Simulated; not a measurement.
# Structures of InP: which is lowest?

Plane-wave DFT with scalar-relativistic PAW potentials, cutoff 420 eV, Γ-centred meshes chosen by cell and gap, Gaussian smearing with energies taken to zero width. Every cell was relaxed (cell and atoms) in a run of its own, within the symmetry of its start. Functional: PBEsol.

Relaxed structures (starts from databases or built by putting these elements on another compound's sites):
A. P6_3mc, 4 atoms in the computed cell, a = 4.149 Å, c = 6.811 Å; sites (symmetry × multiplicity) In 3m. × 2, P 3m. × 2; start: database
B. F-43m, 2 atoms in the computed cell, a = 5.879 Å; sites (symmetry × multiplicity) In -43m × 4, P -43m × 4; start: database
C. Fm-3m, 2 atoms in the computed cell, a = 5.459 Å; sites (symmetry × multiplicity) In m-3m × 4, P m-3m × 4; start: database

Problem. Rank them by energy. Could pressure change the order?

Solution.
```csv
structure,group,E − E(lowest) (meV/atom),V (Å³/atom),gap on mesh (eV)
B,F-43m,0.0,25.39,0.57
A,P6_3mc,4.6,25.38,0.63
C,Fm-3m,181,20.34,0.00
```

B is lowest, 5 meV/atom under A. C is denser by 5.06 Å³/atom, so pressure favours it: ΔE/ΔV, with ΔE in eV and 1 eV/Å³ = 160.2 GPa, gives about 6 GPa for equal enthalpy if both cells were rigid, a rough figure since the two compress differently. Other structures may lie lower than all of these, and vibrations aren't counted.

Timing: 3 timed runs behind this (PBEsol cell relaxation; inputs of 2 to 4 atoms) took 4.8 to 73 s of wall time each, on 1 to 4 threads of various AMD EPYC and Arm Neoverse processors. Launch command of the longest: `dft run input.yaml --threads 1 --pin off --max-ram 2560MiB --backend cpu --events-out ev --progress --plain --runs-dir out`. The hosts were shared, so the times are rough. The program was a development build.
